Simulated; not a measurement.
Crystal: Sb.

```
Sb
1.0
     3.35453    0.00000    0.00000
    -1.67727    2.90511    0.00000
     0.00000    0.00000    5.47016
Sb
2
Direct
  0.66667 0.33333 0.75000
  0.33333 0.66667 0.25000
```

This isn't the form of Sb at room conditions, which is rhombohedral.

Base run:

* Program: an electronic-structure code
* Functional: r2SCAN
* Potentials or basis: all-electron LAPW, scalar-relativistic
* Cutoff: 156 eV
* Density cutoff: 625 eV
* Basis error allowed: 0.001 eV/atom
* k mesh: 9 × 9 × 5
* Occupations: fermi-dirac, width 0.05 eV
* Spin: no spin polarisation

Its results: pressure 0.7 GPa.

Q: The run is repeated on the same cell with these changes: functional from r2SCAN to LDA; occupations from fermi-dirac, width 0.05 eV to gaussian, width 0.05 eV. What comes out?

A: Pressure -2.6 GPa.

Not every run made on this cell is shown here.

Wall times with 2 atoms in the input: r2SCAN band structure, 4.1 s on one thread of AMD EPYC 9R45 (Zen 5); LDA single point, 5.5 s on one thread of Arm Neoverse V2. Each time covers all that its run computed. The hosts were shared with other jobs. The program was a development build.
